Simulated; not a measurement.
# MnHg (Pm-3m) under several functionals

Plane-wave DFT with scalar-relativistic PAW potentials. The same structure was relaxed (cell and atoms, symmetry kept) in separate runs at each level. Spin is collinear.

```csv
level,cutoff (eV),k mesh,V (Å³/atom),a (Å),B0 (GPa),largest moment (μB)
PBEsol,420,12×12×12,16.999,3.240,–,3.67
PBE,420,12×12×12,18.368,3.324,–,3.91
r2SCAN,500,12×12×12,18.464,3.330,78,4.22
```

Task: Where does PBE+D3(BJ) (420 eV, k mesh 12×12×12) fall?

Result: V (Å³/atom) 17.494, a (Å) 3.271, largest moment (μB) 3.77. Its volume is between those of PBEsol and PBE. The usual order of volumes, PBEsol < PBE, holds here (16.999, 18.368 Å³/atom). As a rule PBEsol, built on the gradient expansion of slowly varying densities, lies between LDA and PBE; PBE's stronger gradient term for exchange weakens bonds. Adding D3 to PBE changes the volume by -4.8 %; the term is attractive, so it pulls cells in. In metals the pairwise form ignores screening by the conduction electrons and often pulls in too far. r2SCAN lies 0.5 % over PBE in volume.

The state reached may not be the lowest one. Spin-orbit coupling is left out, which matters for the bands of heavy elements. Only parallel moments were tried here.

Timing: 8 of the runs behind this (inputs of 2 atoms) took 26 s to 1.9 min of wall time each (median 57 s), on one thread of Arm Neoverse V1 or Intel Xeon at 2.5 GHz (Skylake/Cascade Lake). Of these: r2SCAN single point (4 runs), 26 to 38 s each; PBE+D3(BJ) cell relaxation, 1.9 min. Each time covers all that its run computed. The hosts were shared, and the program was a development build.
